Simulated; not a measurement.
A calculation with the unnamed code. Plane-wave DFT: an element X is put into a periodic supercell of the crystal below and the atoms relax. X is one of the candidates, and is told by the neutral defect's formation energy over the elements (uncorrected), its moments where the run had spin, and its relaxed neighbours, eight at most.

```
cell
1.0
     2.8729    1.6587    2.3456
    -2.8729    1.6587    2.3456
     0.0000   -3.3173    2.3456
Sc F
1 3
Direct
  0.0000 0.0000 0.0000
  0.5000 0.0000 0.0000
  0.0000 0.0000 0.5000
  0.0000 0.5000 0.0000
```

- host atoms in supercell: 32
- functional: PBE
- wave cutoff: 420 eV
- k mesh: 2, 2, 2
- k shift: 0.5, 0.5, 0.5 mesh steps
- gaussian smearing: 0.02 eV
- start displacement: 0.03 angstrom
- electrons started on: no chosen atoms
- candidate elements: Y, La, Eu, Gd, Yb, Lu
- found formation energy: 0.251 eV
- found largest move from host sites: 0.685 angstrom

```json
{"supercell vector": "A", "supercell times a (host cell vectors)": "0", "supercell times b (host cell vectors)": "0", "supercell times c (host cell vectors)": "-2"}
{"supercell vector": "B", "supercell times a (host cell vectors)": "0", "supercell times b (host cell vectors)": "-2", "supercell times c (host cell vectors)": "0"}
{"supercell vector": "C", "supercell times a (host cell vectors)": "-2", "supercell times b (host cell vectors)": "0", "supercell times c (host cell vectors)": "0"}
```

```
change element  change kind  change place a (host cell vectors)  change place b (host cell vectors)  change place c (host cell vectors)
             X        on Sc                                  -1                                   0                                  -1
```

| found neighbour element | found neighbour distance (angstrom) |
| --- | --- |
| F | 2.292 |
| F | 2.293 |
| F | 2.293 |
| F | 2.293 |
| F | 2.293 |
| F | 2.293 |

Task: Which element is X?

Result: La.

Caveats: one random start near the defect, so other minima are possible; the supercell is small.

Timing: 5 timed runs behind this took 1.4 s to 2.1 min of wall time each (median 5.3 s), on 8 threads of Arm Neoverse V1. Of these: PBE single point (32 atoms), 2.4 s; PBE cell relaxation (4 atoms), 5.3 s; PBE phonon run, 11 s; PBE relaxation (32 atoms), 2.1 min. Launch command: `dft run input.yaml --threads 8 --pin off --max-ram 14336MiB --backend cpu --events-out ev --progress --plain --runs-dir out`. The times give a sense of scale, and aren't a controlled comparison. The machines were shared, and the program was a development build.
